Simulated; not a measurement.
**SnPt under changes of volume**

One of the cells (19.814 Å³/atom); the others are scaled copies at fixed shape and fractional positions:

```
Pt Sn
1.0
     4.10140    0.00000    0.00000
    -2.05070    3.55192    0.00000
     0.00000    0.00000    5.44050
Pt Sn
2 2
Cartesian
  0.0000 0.0000 2.7203
  0.0000 0.0000 0.0000
  2.0507 1.1840 4.0804
  0.0000 2.3679 1.3601
```

| Item | Value |
| --- | --- |
| Program | unnamed code |
| Functional | PBE |
| Potentials or basis | all-electron LAPW, scalar-relativistic |
| Cutoff | 283 eV (chosen from the basis error) |
| Basis error allowed | 0.001 eV/atom |
| k mesh | 8 × 8 × 5 |
| Occupations | fermi-dirac, width 0.05 eV |
| Spin | no spin polarisation |

| volume (Å³/atom) | energy over the lowest point (meV/atom) | pressure (GPa) |
| --- | --- | --- |
| 18.625 | 122.40 | 19.8 |
| 19.022 | ? | ? |
| 19.418 | 46.55 | 11.2 |
| 19.814 | 23.32 | 7.7 |
| 20.210 | 8.43 | 4.5 |
| 20.607 | 0.92 | 1.7 |
| 21.003 | 0.00 | -0.8 |

What does the run at 19.022 Å³/atom give?

Energy over the lowest point 79.17 meV/atom; pressure 15.3 GPa.

Worked out: A Birch-Murnaghan fit of order 3 (a polynomial in V^(-2/3)) to the other rows has its minimum at 20.86 Å³/atom with B0 = V·E''(V) = 130 GPa and B' = 5.2 at fixed shape and positions, which overstates the stiffness. It gives 79.13 meV/atom at 19.022 Å³/atom, against the run's 79.17, and -dE/dV = 15.2 GPa, against 15.3.

Energies are extrapolated to zero smearing.

Cost: 7 timed runs behind this (PBE single point; inputs of 4 atoms) needed 28 to 30 s of wall time each (median 29 s), on 2 threads of Arm Neoverse V1. Launch command: `dft run input.yaml --threads 2 --pin off --max-ram 6144MiB --backend cpu --events-out ev --progress --plain --runs-dir out`. The hosts were shared, and the program was a development build.
